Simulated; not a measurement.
Space group C2/m (No. 12). a = 10.228 Å, b = 3.615 Å, c = 8.311 Å, α = 90.00°, β = 120.04°, γ = 90.00°
```json
{"atom": "Nb", "site": "4i", "symmetry": "m", "x": "0.8485", "y": "0.0000", "z": "0.3103"}
{"atom": "Sb", "site": "4i", "symmetry": "m", "x": "0.6485", "y": "0.5000", "z": "0.0354"}
{"atom": "Sb", "site": "4i", "symmetry": "m", "x": "0.0950", "y": "0.5000", "z": "0.3870"}
```

Equation of state of this NbSb2 structure (not necessarily the ground state), with shape and atoms relaxed at each volume where symmetry leaves them free. It has no gap at any of these volumes. Method: DFT PBEsol, scalar-relativistic, plane waves, PAW.

Plane waves to 420 eV, a k mesh through Γ of 10×10×6 on the computed 6-atom cell and Gaussian smearing (0.10 eV); no spin polarisation.

```json
{"V (Å³/atom)": "20.838", "E − E(largest V) (meV/atom)": "6.00", "P (GPa)": "7.59"}
{"V (Å³/atom)": "21.503", "E − E(largest V) (meV/atom)": "-16.75", "P (GPa)": "3.48"}
{"V (Å³/atom)": "22.168", "E − E(largest V) (meV/atom)": "-23.78", "P (GPa)": "0.00"}
{"V (Å³/atom)": "22.833", "E − E(largest V) (meV/atom)": "-17.51", "P (GPa)": "-2.95"}
{"V (Å³/atom)": "23.498", "E − E(largest V) (meV/atom)": "0.00", "P (GPa)": "-5.43"}
```

Q: Fit a third-order Birch–Murnaghan equation to E(V).

A: V0 = 22.17 Å³/atom, B0 = 106 GPa, B0' = 4.6.

Spin-orbit coupling is left out, which matters for the bands of heavy elements.

Wall-clock times with 6 atoms in the input, where recorded: PBEsol fixed-volume relaxation (7 runs), 63 s to 2.7 min each; PBEsol cell relaxation, 2 min. They ran on 2 threads of Arm Neoverse V2 or Intel Xeon 6975P-C (Granite Rapids). The times give a sense of scale, and aren't a controlled comparison. The hosts were shared, and the program was a development build.
